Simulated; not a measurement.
# Na3AuS2: properties at the relaxed cell, part 2 of 2

The task, for Na3AuS2: get the carriers' masses, compare with the cell as listed and compute the optical spectrum.

DFT PBE, scalar-relativistic, plane waves, PAW. The steps go on from the part before.

## Step 6: Changed: dispersion d3bjatm

Input file input.yaml:

```yaml
crystal:
  lattice:
    - [3.8115, 2.200570551, 5.5573333333]
    - [-3.8115, 2.200570551, 5.5573333333]
    - [0.0, -4.401141102, 5.5573333333]
  atoms:
    - { symbol: Na, position: [0.9661359514, 0.5338640486, 0.25] }
    - { symbol: Na, position: [0.25, 0.9661359514, 0.5338640486] }
    - { symbol: Na, position: [0.5338640486, 0.25, 0.9661359514] }
    - { symbol: Na, position: [0.0338640486, 0.4661359514, 0.75] }
    - { symbol: Na, position: [0.75, 0.0338640486, 0.4661359514] }
    - { symbol: Na, position: [0.4661359514, 0.75, 0.0338640486] }
    - { symbol: S, position: [0.1389696595, 0.1389696595, 0.1389696595] }
    - { symbol: S, position: [0.3610303405, 0.3610303405, 0.3610303405] }
    - { symbol: S, position: [0.8610303405, 0.8610303405, 0.8610303405] }
    - { symbol: S, position: [0.6389696595, 0.6389696595, 0.6389696595] }
    - { symbol: Au, position: [0.0, 0.0, 0.0] }
    - { symbol: Au, position: [0.5, 0.5, 0.5] }
basis:
  ecutwfc: 420
kpoints:
  mp_grid: { grid: [6, 6, 6] }
hamiltonian:
  xc: pbe
  dispersion: d3bjatm
scf:
  occupations: { method: gaussian, width: 0.02 }
output:
  forces: true
  eigenvalues: true
  stress: true
```

The run is started by

```sh
> dft run input.yaml --threads 2 --pin off --max-ram 5120MiB --backend cpu --events-out ev --progress --plain --runs-dir out
```

What it wrote (excerpt; [...] marks lines left out):

```text
Warning: RAYON_NUM_THREADS=2 ignored (pool sized by the plan → 2); use --threads N
[...]
Pseudopotentials: kind: paw
Pseudopotential: Na, paw, valence charge 9, recommended cutoff 420 eV (normal), Na.paw
Pseudopotential: S, paw, valence charge 6, recommended cutoff 420 eV (normal), S.paw
Pseudopotential: Au, paw, valence charge 19, recommended cutoff 420 eV (normal), Au.paw
Functional definition: PBE
[...]
Crystal: 12 atoms, lattice volume = 279.672 Å³
Basis set: ecut = 420 eV, 5437 PW (Γ), exchange–correlation on 96×96×96 points (8 copies of the dense FFT grid, shifted against one another)
Bands: 70, of which v1, the nominal top of the filled ones, is band 58 counted from 1 (57 counted from 0)
Symmetry: 12 space group operations
Space group: R-3c (ITA 167), of the structure as read, at distance tolerance 6.5e-5 Å
k-points: 32 of 216
[...]
SCF iter   7: F=-38839.453160 eV  HF=-38839.453160 eV  |F-HF|=7.17e-9  |Δ(HF+E_count)|=   1.91e-7  Δρ=2.02e-6  dr2=1.34e-8  ethr=8.62e-11  ⟨swp⟩=8.6  Hψ=8054  notcnv=0
[...]
SCF converged after 7 iterations
Free energy (F): -38839.453160 eV
[...]
E sigma→0 (E₀):  -38839.453160 eV
Fermi energy:    5.572980 eV
[...]
--- Forces (eV/Å), atoms counted from 1 ---
  atom   1  Na     0.00049102     0.00000000     0.00000000
  atom   2  Na    -0.00024551     0.00042524     0.00000000
  atom   3  Na    -0.00024551    -0.00042524     0.00000000
  atom   4  Na    -0.00049102     0.00000000     0.00000000
  atom   5  Na     0.00024551    -0.00042524     0.00000000
  atom   6  Na     0.00024551     0.00042524     0.00000000
  atom   7  S     -0.00000000     0.00000000     0.00371957
  atom   8  S     -0.00000000    -0.00000000    -0.00371957
[...]
--- Stress (GPa, compression-positive) ---
       -0.896010       0.000000       0.000000
        0.000000      -0.896010       0.000000
       -0.000000       0.000000      -0.859467
  P = ⅓ Tr σ = -0.8838 GPa (-8.838 kbar)
--- Band table (eV; the first three rows and the last of 32) ---
[...]
```

Wall time 15 s (2 threads of Arm Neoverse V2, shared host); peak memory 0.81 GiB.

| run | ending | energy change | pressure (GPa) | gap (eV) | force (eV/Å) | cycles | time |
| --- | --- | --- | --- | --- | --- | --- | --- |
| step 5 | converged | 0 | 0.8 | 2.37 | 0.00 | - | 52 s |
| variant | converged | -251.5 meV/atom (offset of the dispersion model) | -0.9 | 2.37 | 0.00 | 7 | 15 s |

Changing the dispersion term moves the energy by -251.5 meV/atom, and the pressure goes from 0.8 to -0.9 GPa. The dispersion term adds attraction between atoms and pulls the pressure down.

## Step 7: Dielectric function, independent particles

Input file input.yaml:

```yaml
crystal:
  lattice:
    - [3.8595028604, 2.2282850154, 5.5843221178]
    - [-3.8595028604, 2.2282850154, 5.5843221178]
    - [0.0, -4.4565700308, 5.5843221178]
  atoms:
    - { symbol: Na, position: [0.9661880342, 0.5338119658, 0.25] }
    - { symbol: Na, position: [0.25, 0.9661880342, 0.5338119658] }
    - { symbol: Na, position: [0.5338119658, 0.25, 0.9661880342] }
    - { symbol: Na, position: [0.0338119658, 0.4661880342, 0.75] }
    - { symbol: Na, position: [0.75, 0.0338119658, 0.4661880342] }
    - { symbol: Na, position: [0.4661880342, 0.75, 0.0338119658] }
    - { symbol: S, position: [0.1385028227, 0.1385028227, 0.1385028227] }
    - { symbol: S, position: [0.3614971773, 0.3614971773, 0.3614971773] }
    - { symbol: S, position: [0.8614971773, 0.8614971773, 0.8614971773] }
    - { symbol: S, position: [0.6385028227, 0.6385028227, 0.6385028227] }
    - { symbol: Au, position: [0.0, 0.0, 0.0] }
    - { symbol: Au, position: [0.5, 0.5, 0.5] }
basis:
  ecutwfc: 420
kpoints:
  mp_grid: { grid: [6, 6, 6] }
hamiltonian:
  xc: pbe
scf:
  occupations: { method: gaussian, width: 0.02 }
  n_extra_bands: 48
output:
  forces: false
  stress: false
  eigenvalues: true
  optics: { e_range: [0, 14], sigma: 0.1, nscf_kmesh: { grid: [9, 9, 9] } }
checkpoint:
  read: start.run
  write: ck
  compress: false
  write_wavefunctions: false
  write_every: 100000
```

The run is started by

```sh
> dft run input.yaml --threads 2 --pin off --max-ram 5120MiB --backend cpu --events-out ev --progress --plain --runs-dir out
```

What it wrote:

```text
Warning: checkpoint.read: basis.xc_grid differs: saved 2, current 1 (points along each axis for each point of the dense box; where the key is left out runs that use forces, runs that use the stress, dielectric runs by a finite field, finite-displacement phonons, runs of phonons.displacement_patterns under a GGA or a meta-GGA, phonons by method: dfpt, dielectric runs by the response, runs on support functions, runs on PAW files under a meta-GGA or a hybrid on one, runs at kind: all_electron or under a hybrid on a GGA, runs under a text's formulas of a gradient, and runs on PAW files that evaluate rPW86 or Becke's exchange or LYP's correlation can take a finer level, which can go by the root key accuracy; a number is taken as typed: the saved number, typed, holds this deck to the state's level, where the deck is accepted there); the SCF iterates at this deck's level from the saved density; a trajectory continued from that state goes on on another energy surface; basis.xc_grid: 2, typed and accepted, keeps it on the saved one
Warning: RAYON_NUM_THREADS=2 ignored (pool sized by the plan → 2); use --threads N
scf.n_extra_bands = 48 over 58 filled bands (N_el = 116.0): the run solves 106 bands
[... 10 set-up lines as earlier in the session ...]
Crystal: 12 atoms, lattice volume = 288.153 Å³
Basis set: ecut = 420 eV, 5611 PW (Γ)
Bands: 106, of which v1, the nominal top of the filled ones, is band 58 counted from 1 (57 counted from 0)
[... 2 set-up lines as earlier in the session ...]
k-points: 32 of 216
[... 10 set-up lines as earlier in the session ...]
iter 1 solved again at ethr=1.76e-7 eV; its pass at ethr=3.10e-3 eV (dr2=2.05e-4 eV) is discarded
SCF iter   1: F=—  HF=-38836.456244 eV  |F-HF|=—  |Δ(HF+E_count)|=         —  Δρ=2.16e-6  dr2=1.59e-8  ethr=1.76e-7  ⟨swp⟩=11.5  Hψ=27408  notcnv=0  defer=38
eigensolver tolerance schedule: the retry pair's looser diagonalisation over-reported the residual by 12877.75 of it (diagonalisation noise at 2.74 of the residual, at the tolerance the schedule requests for it); recorded, not acted on — ethr = c·dr2/N_el stays at c = 1.0e-1
preconditioner: auto → Resta (q_TF=auto, 2.344 Å⁻¹)  ε∞=2.3  [insulator: Δε(μ)=2.307 eV  Ē_g=13.701 eV  σ=0.020 eV  W_gap=1.00  n_scr=58 (ndim 8)  ℏωp=15.8 eV  f_vac=0.097  D(μ)=0.00/eV (n_scr^D=0)  ε∞_Penn≈2.3]
SCF iter   2: F=—  HF=-38836.456500 eV  |F-HF|=—  |Δ(HF+E_count)|=   2.55e-4  Δρ=1.27e-6  dr2=4.31e-9  ethr=1.37e-11  ⟨swp⟩=3.0  Hψ=6374  notcnv=0  defer=24
SCF iter   3: F=—  HF=-38836.456500 eV  |F-HF|=—  |Δ(HF+E_count)|=   4.23e-9  Δρ=5.89e-7  dr2=1.23e-9  ethr=3.72e-12  ⟨swp⟩=2.0  Hψ=2988  notcnv=0  defer=24
SCF iter   4: F=—  HF=-38836.456500 eV  |F-HF|=—  |Δ(HF+E_count)|=   2.47e-9  Δρ=1.38e-7  dr2=8.81e-11  ethr=1.06e-12  ⟨swp⟩=2.0  Hψ=3128  notcnv=0  defer=24
SCF iter   5: F=—  HF=-38836.456500 eV  |F-HF|=—  |Δ(HF+E_count)|=  1.31e-10  Δρ=6.00e-8  dr2=1.16e-11  ethr=1.00e-12  ⟨swp⟩=1.4  Hψ=2317  notcnv=0  defer=24
SCF iter   6: F=-38836.456500 eV  HF=-38836.456500 eV  |F-HF|=1.46e-11  |Δ(HF+E_count)|=  2.91e-11  Δρ=1.43e-8  dr2=7.75e-13  ethr=1.00e-12  ⟨swp⟩=10.3  Hψ=14305  notcnv=0
SCF 1 converged in 6 iterations: F = -38836.456500 eV  dr2 = 7.75e-13
NSCF: frozen V_eff on 85 k-points
Optics k sum: 0 of 85 k-points
[...]
```

Wall time 8.2 min (2 threads of Arm Neoverse V2, shared host).

It was stopped at the time limit.

## Step 8: Summary of results

This closing draws on all 2 parts.

```
                                            quantity                                                      value
                                   gap over the zone                                          2.31 eV, indirect
       valence top, conduction bottom (fractional k)               (0.000, 0.500, 0.500), (0.000, 0.000, 0.000)
                                         hole masses               0.81 to 2.95 m0 along the directions sampled
                                     electron masses               0.18 to 2.99 m0 along the directions sampled
                                         listed cell  2.7 meV/atom above the relaxed cell, 1.1 GPa, gap 2.39 eV
                          listed cell, atoms relaxed  1.8 meV/atom above the relaxed cell, 0.8 GPa, gap 2.37 eV
step 6, run with dispersion d3bjatm (against step 5)    -251.5 meV/atom; the pressure goes from 0.8 to -0.9 GPa
```

**Reading.** Electron masses come out at 0.18 to 2.99 and hole masses at 0.81 to 2.95 m0. These cover the sampled directions only. Spin-orbit coupling is left out, which matters for the bands of Au.
